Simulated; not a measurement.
**WSe2: from supercell energies to defect levels (Se vacancy)**

The calculation used DFT PBE+D3(BJ), scalar-relativistic, plane waves, PAW. (420 eV cutoff, 2×2×2 k-mesh, Gaussian smearing of 0.01 eV, collinear spin in charge +1 alone)

Host crystal, relaxed:

```
W Se
1.0
     3.27904    0.00000    0.00000
    -1.63952    2.83973    0.00000
     0.00000    0.00000   12.79282
W Se
2 4
Direct
  0.66667 0.33333 0.25002
  0.33333 0.66667 0.74998
  0.33333 0.66667 0.38168
  0.66667 0.33333 0.88164
  0.33333 0.66667 0.11836
  0.66667 0.33333 0.61832
```

The Se vacancy was set at (0.333, 0.667, 0.382) of the host cell, in a supercell of 42 sites (834 Å³), relaxed at fixed cell in each charge q. The host's Kohn–Sham gap is 0.87 eV and its static dielectric constant 13.2 (mean). For each charge: the supercell's free energy over the neutral one with q electrons exchanged at the valence band top, F(q) − F(0) + qE_v; the image-charge term; and the term that aligns the potential far from the defect with the host's.

Spin-orbit coupling is left out, which matters for the bands and energies of heavy elements.

```json
{"q": "+2", "F(q) − F(0) + qE_v (eV)": "1.514", "image charge (eV)": "0.509", "alignment (eV)": "-1.081"}
{"q": "+1", "F(q) − F(0) + qE_v (eV)": "0.602", "image charge (eV)": "0.127", "alignment (eV)": "-0.358"}
{"q": "0", "F(q) − F(0) + qE_v (eV)": "0.000", "image charge (eV)": "0.000", "alignment (eV)": "-0.002"}
```

**Question.** Add the terms and find the levels between neighbouring charges, ε(q/q′) = [A(q′) − A(q)]/(q − q′), with and without the two corrections.

**Answer.** A(q): 0.942 eV for +2, 0.372 eV for +1, -0.002 eV for 0.
```json
{"level": "(+2/+1)", "corrected (eV over E_v)": "-0.57", "uncorrected (eV)": "-0.91"}
{"level": "(+1/0)", "corrected (eV over E_v)": "-0.37", "uncorrected (eV)": "-0.60"}
```

As a check, a point charge in a simple cubic cell of this volume has q²αe²/(2εL) = 0.164 q² eV (e² = 14.40 eV Å, α = 2.837, L = 9.41 Å); the shape of the real cell and the anisotropy of ε can change it somewhat. The term grows as q², so it pushes donor levels down and acceptor levels up. The program doubts the alignment for q = +2, so levels beside it are uncertain by about that term.

**Question.** Which of these charges is lowest with the Fermi level at the valence band top, at mid-gap and at the conduction band bottom?

**Answer.** The line A(q) + qE_F that lies lowest gives the charge: 0 at E_F = 0.00 eV, 0 at E_F = 0.44 eV, 0 at E_F = 0.87 eV. (+2/+1) and (+1/0) fall outside this Kohn–Sham gap, so the change of charge isn't reached within it; the real gap is usually wider and may hold a localised level, while a level that comes from a carrier in the host's bands only marks the band edge and moves with it. In charge +2, +1 the cell has partly filled levels, from a carrier spread over the host's bands, a defect level that the small cell broadens into a band, or a degenerate defect level that the symmetric start can't split, so the levels beside it are doubtful. In charge +2 the extra carrier may sit in the host's bands, sampled away from their edge; a term of -0.94 eV would put the level beside it at that edge (it also undoes corrections that don't apply to a spread carrier) and isn't included above. In charge +1 the extra carrier may sit in the host's bands, sampled away from their edge; a term of -0.37 eV would put the level beside it at that edge (it also undoes corrections that don't apply to a spread carrier) and isn't included above. Charges beyond those computed could lie lower near the band edges.

**Question.** The neutral defect forms at 3.04 eV with atoms taken from and returned to the elements. What are the formation energies at those three Fermi levels, and what share of sites would hold the defect at 1200 K with E_F at mid-gap, if the host still stood at that temperature?

**Answer.** E_f = E_f(0) + A(q) + qE_F = 3.03, 3.03, 3.03 eV. In the dilute limit the share is exp(−E_f/k_BT) = exp(−3.034/0.1034) = 1.8×10⁻¹³, leaving out degeneracy and vibrational entropy. This is the Se-rich limit; a poorer supply of Se lowers E_f, in a binary host by up to its heat of formation per Se atom. The small cell and the narrow Kohn–Sham gap leave errors of tenths of an eV or more, which change the share by orders of magnitude.

Wall times, where recorded: PBE+D3(BJ) single point (42 atoms), 11 s; PBE+D3(BJ) relaxation (3 runs, 41 atoms), 62 s to 2.5 min each. They ran on 4 threads of Intel Xeon 6975P-C (Granite Rapids). Launch command: `dft run input.yaml --threads 4 --pin off --max-ram 10240MiB --backend cpu --events-out ev --progress --plain --runs-dir out`. This isn't a like-for-like benchmark. The machines were shared with other jobs. The program was a development build.
